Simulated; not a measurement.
## A run on Ni3Ge that went wrong

Someone meant to compute Ni3Ge with r2SCAN, plane waves and PAW and wrote this input.

```yaml
crystal:
  lattice:
    - [6.671367249, 0.0, 0.0]
    - [0.0, 6.671367249, 0.0]
    - [0.0, 0.0, 6.671367249]
  atoms:
    - { symbol: Ni, position: [0.5, 0.0, 0.5] }
    - { symbol: Ni, position: [0.0, 0.5, 0.5] }
    - { symbol: Ni, position: [0.5, 0.5, 0.0] }
    - { symbol: Ge, position: [0.0, 0.0, 0.0] }
basis:
  ecutwfc: 500
kpoints:
  mp_grid: { grid: [4, 4, 4] }
hamiltonian:
  xc: r2scan
scf:
  occupations: { method: gaussian, width: 0.1 }
  max_iter: 95
output:
  forces: true
  stress: true
  eigenvalues: true
```

Command:

```bash
dft run input.yaml --threads 1 --pin off --max-ram 2560MiB --backend cpu --events-out ev --progress --plain --runs-dir out
```

The program printed (HF is the Harris–Foulkes energy, dr2 the density residual in eV):

```text
Pseudopotential: Ge, paw, valence charge 14, recommended cutoff 500 eV (meta_gga)
Crystal: 4 atoms, lattice volume = 296.923 Å³
Basis set: ecut = 500 eV, 7497 PW (Γ), exchange–correlation on 200×200×200 points (64 copies of the dense FFT grid, shifted against one another)
Bands: 41, of which v1, the nominal top of the filled ones, is band 34 counted from 1 (33 counted from 0)
Symmetry: 48 space group operations
Space group: Pm-3m (ITA 221), of the structure as read, at distance tolerance 6.7e-5 Å
k-points: 10 of 64
PAW frozen core: Ni, regenerated for the run's functional (the file was generated under x = pbe(κ = 0.804, μ = 0.2195), c = pbe(β = 0.0667))
PAW frozen core: Ge, regenerated for the run's functional (the file was generated under x = pbe(κ = 0.804, μ = 0.2195), c = pbe(β = 0.0667))
Initial density: superposition of atomic densities, corrected by the library's trained network
SCF iter   1: HF=-21820.006534 eV  Δρ=8.97e-2  dr2=2.41e1  dr2_τ=3.49e-1
SCF iter   2: HF=-21836.731023 eV  Δρ=3.53e-1  dr2=3.08e2  dr2_τ=1.74e0  recentre
SCF iter   3: HF=-21819.464804 eV  Δρ=2.92e-2  dr2=1.02e0  dr2_τ=2.18e-2
SCF iter   4: HF=-21819.345240 eV  Δρ=9.24e-3  dr2=6.85e-2  dr2_τ=1.49e-3
   ...
SCF iter  15: HF=-21819.357391 eV  Δρ=3.65e-5  dr2=1.95e-6  dr2_τ=1.20e-7
SCF iter  16: HF=-21819.357391 eV  Δρ=3.11e-5  dr2=2.49e-6  dr2_τ=1.04e-8
SCF iter  17: F=-21819.357391 eV  HF=-21819.357391 eV  Δρ=2.72e-6  dr2=2.05e-8  dr2_τ=2.76e-10
SCF 1 converged in 17 iterations: F = -21819.357391 eV  dr2 = 2.05e-8
SCF converged after 17 iterations
Free energy (F): -21819.357391 eV
E sigma→0 (E₀):  -21819.253898 eV
Entropy (-TS):   -0.206986 eV (-51.746 meV/atom)
Fermi energy:    -0.830871 eV
--- Forces (eV/Å), atoms counted from 1 ---
  atom   1  Ni    -0.00000000    -0.00000000     0.00000000
  atom   2  Ni     0.00000000    -0.00000000     0.00000000
  atom   3  Ni     0.00000000     0.00000000     0.00000000
  atom   4  Ge    -0.00000000     0.00000000    -0.00000000
--- Stress (GPa, compression-positive) ---
       -3.466552      -0.000000       0.000000
        0.000000      -3.466552       0.000000
        0.000000       0.000000      -3.466552
  P = ⅓ Tr σ = -3.4666 GPa (-34.666 kbar)
```

Problem. The run converged, but its numbers aren't those of the intended crystal and state. Why?

Solution. The fault is lattice vectors in bohr read as angstrom. Every length is 1.89 times too long, so the atoms are nearly free. The cure is the vectors in angstrom.

Fix (which also takes the mesh and iteration limit of the reference run):

```diff
 crystal:
   lattice:
-    - [6.671367249, 0.0, 0.0]
-    - [0.0, 6.671367249, 0.0]
-    - [0.0, 0.0, 6.671367249]
+    - [3.5303341067, 0.0, 0.0]
+    - [0.0, 3.5303341067, 0.0]
+    - [0.0, 0.0, 3.5303341067]
 kpoints:
-  mp_grid: { grid: [4, 4, 4] }
+  mp_grid: { grid: [12, 12, 12] }
 scf:
-  max_iter: 95
```

With the mended input the run converges and gives a pressure of 0.42 GPa, no gap. The faulty run's energy lay 5.12 eV per atom higher.

The mended run took 12 s on 1 thread of Intel(R) Xeon(R) 6975P-C (Granite Rapids), on a shared host, peak memory 0.53 GiB.